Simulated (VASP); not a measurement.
Write the native input for VASP 6.6.1 that does the following.

```
Task                   : single point
Functional             : PBE
Potentials or basis    : VASP PAW PBE potentials, release 64 (Al, Pt)
Cutoff                 : 520 eV
k mesh                 : 6 × 6 × 6
Occupations            : gaussian, width 0.1 eV
Spin                   : no spin polarisation
Dipole correction      : no
Further INCAR settings : ALGO = Normal; EDIFF = 1e-06; NBANDS = 24
```

The structure of AlPt3 lies in POSCAR:

```
AlPt3
1.0
    3.8899317400      0.0000000000      0.0000000000
    0.0000000000      3.8899317400      0.0000000000
    0.0000000000      0.0000000000      3.8899317400
Al Pt
1 3
Direct
    0.0000000000      0.0000000000      0.0000000000
    0.0000000000      0.5000000000      0.5000000000
    0.5000000000      0.5000000000      0.0000000000
    0.5000000000      0.0000000000      0.5000000000
```

The cell comes from a database or a generator and needn't be the stable form of this composition.

These files were run (other wordings do the same):

INCAR

```
PREC = Accurate ; ENCUT = 520
EDIFF = 1E-6 ; ISMEAR = 0
SIGMA = 0.1 ; LREAL = F
LASPH = T ; NELM = 100
ALGO = Normal ; ISIF = 2
LWAVE = F ; LCHARG = F
GGA = PE ; NBANDS = 24
```

KPOINTS

```
regular mesh
0
Gamma
  6 6 6
```

Potentials or basis: VASP PAW PBE potentials, release 64 (Al, Pt).

Launch:

```sh
$ cat potpaw_PBE.64/Al/POTCAR potpaw_PBE.64/Pt/POTCAR > POTCAR
$ mpirun -np 1 vasp_std > vasp.out
```

It gave:

- Pressure: 5.1 GPa
- Band gap on the k mesh: none (metal or under the smearing width)

It took 10 s on 1 thread of Intel(R) Xeon(R) 6975P-C (Granite Rapids), on a shared host, peak memory 0.18 GiB.
